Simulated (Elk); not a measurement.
# Density of states of DyN

```cif
data_structure
_symmetry_space_group_name_H-M 'P 1'
_symmetry_Int_Tables_number 1
_cell_length_a 3.4684
_cell_length_b 3.4684
_cell_length_c 3.4684
_cell_angle_alpha 60.000
_cell_angle_beta 60.000
_cell_angle_gamma 60.000
_cell_volume 29.50
loop_
_atom_site_label
_atom_site_type_symbol
_atom_site_fract_x
_atom_site_fract_y
_atom_site_fract_z
_atom_site_occupancy
Dy1 Dy 0.00000 0.00000 0.00000 1
N1 N 0.50000 0.50000 0.50000 1
```

The runs use the primitive cell with vectors (0.000, 2.453, 2.453), (2.453, 0.000, 2.453), (2.453, 2.453, 0.000) Å, to which the k mesh refers.

The cell comes from COD entry 9008624, which wasn't checked; take it as a given geometry.

Semilocal functionals without a Hubbard term describe localised f shells poorly; where the shell is localised, the real material differs.

Runs of this kind can end on a higher state of the open shell or of the magnetic order, so this needn't be the ground state of the method.

No spin–orbit coupling, which matters for the heavy atoms here.

Theory: Elk 11.2.3 with local patches, DFT, PBE, all-electron APW+lo, Dirac cores, scalar-relativistic bands.

The runs use a Γ-centred 10×10×10 k mesh, Fermi–Dirac smearing of 0.0272 eV, R·Kmax = 8 on the mean sphere radius, lmax = 10, spin-polarised from start moments Dy1 up, ending with a cell moment of 5.02 μB; no run of a second program bears this one out, and levels, gaps and moments can depend on Elk's basis and start.

States per eV and cell, averaged over 0.6 eV, from -4.9 to 3.5 eV, with energies (bin centres) from the Fermi level; empty bins are left out. The partial columns, the largest 3 alone, are parts inside the muffin-tin spheres by angular momentum, or the part between the spheres (interstitial), summed over atoms of an element and both spins.

```json
{"E (eV)": "-4.8", "spin-up": "0.11", "spin-down": "0.01", "Dy f": "0.02", "interstitial": "0.05", "N p": "0.03"}
{"E (eV)": "-4.2", "spin-up": "2.93", "spin-down": "0.20", "Dy f": "2.31", "interstitial": "0.38", "N p": "0.30"}
{"E (eV)": "-3.6", "spin-up": "7.25", "spin-down": "0.61", "Dy f": "6.73", "interstitial": "0.50", "N p": "0.44"}
{"E (eV)": "-3.0", "spin-up": "2.62", "spin-down": "0.62", "Dy f": "2.03", "interstitial": "0.49", "N p": "0.50"}
{"E (eV)": "-2.4", "spin-up": "2.00", "spin-down": "1.40", "Dy f": "0.77", "interstitial": "0.92", "N p": "1.24"}
{"E (eV)": "-1.9", "spin-up": "1.43", "spin-down": "2.07", "Dy f": "0.37", "interstitial": "1.10", "N p": "1.53"}
{"E (eV)": "-1.3", "spin-up": "0.73", "spin-down": "0.28", "Dy f": "0.14", "interstitial": "0.29", "N p": "0.45"}
{"E (eV)": "-0.7", "spin-up": "0.22", "spin-down": "1.21", "Dy f": "1.20", "interstitial": "0.09", "N p": "0.11"}
{"E (eV)": "-0.1", "spin-up": "0.02", "spin-down": "3.80", "Dy f": "3.59", "interstitial": "0.12", "N p": "0.04"}
{"E (eV)": "0.5", "spin-up": "0.06", "spin-down": "4.38", "Dy f": "4.07", "interstitial": "0.18", "N p": "0.08"}
{"E (eV)": "1.0", "spin-up": "0.12", "spin-down": "2.73", "Dy f": "2.57", "interstitial": "0.12", "N p": "0.08"}
{"E (eV)": "1.6", "spin-up": "0.18", "spin-down": "0.14", "Dy f": "0.06", "interstitial": "0.11", "N p": "0.04"}
{"E (eV)": "2.2", "spin-up": "0.27", "spin-down": "0.20", "Dy f": "0.05", "interstitial": "0.17", "N p": "0.06"}
{"E (eV)": "2.8", "spin-up": "0.38", "spin-down": "0.28", "Dy f": "0.05", "interstitial": "0.25", "N p": "0.09"}
{"E (eV)": "3.3", "spin-up": "0.44", "spin-down": "0.39", "Dy f": "0.05", "interstitial": "0.31", "N p": "0.11"}
```

Q: Which of the resolved shells contributes most within 0.3 eV of the Fermi level?

A: Dy f, with 93 % of all states there; Dy d follows with 2 %.

Q: Where is the centre of the filled Dy f states between -15 eV and the top of the filled states?

A: -2.82 eV from the Fermi level.

Time and hardware: the Elk run behind this (2 atoms in its input) needed 4.2 min on one thread (processor not recorded).
